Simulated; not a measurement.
Input and command of a calculation (plane waves; scalar-relativistic PAW potentials unless the input names others):

```yaml
crystal:
  lattice:
    - [1.2280287114, 0.7090027071, 3.3470114498]
    - [-1.2280287114, 0.7090027071, 3.3470114498]
    - [0.0, -1.4180054142, 3.3470114498]
  atoms:
    - { symbol: C, position: [0.836, 0.836, 0.836] }
    - { symbol: C, position: [0.164, 0.164, 0.164] }
basis:
  ecutwfc: 420
kpoints:
  mp_grid: { grid: [12, 12, 12] }
hamiltonian:
  xc: pbe
  dispersion: d3bj
scf:
  occupations: { method: fermi_dirac, width: 0.3 }
  n_extra_bands: 0
  max_iter: 80
output:
  forces: true
  eigenvalues: true
  stress: true
```

```bash
dft run input.yaml --threads 1 --pin off --max-ram 2560MiB --backend cpu --events-out ev --progress --plain --runs-dir out
```

Q: What will the program do with this input?

A: The program refuses it, because of too few bands (scf.n_extra_bands: not typed → 0). Also changed, but not at fault: scf.occupations: {"method": "gaussian", "width": 0.02} → {"method": "fermi_dirac", "width": 0.3}. With the sound run's settings it is accepted.

Abridged log:
```
Error: inconsistent input (scf.n_extra_bands, scf.occupations.method): n_bands = 4 leaves no empty band above the 4 bands per channel that the deck's 8 electrons occupy, and the occupations search for the Fermi level (a smearing at a finite width, or tetrahedra): a level found among occupied bands alone can fill a metal as an insulator; raise scf.n_extra_bands until at least 5 bands are solved (omitted, it auto-derives to 8) (see scf.n_extra_bands in the input reference)
```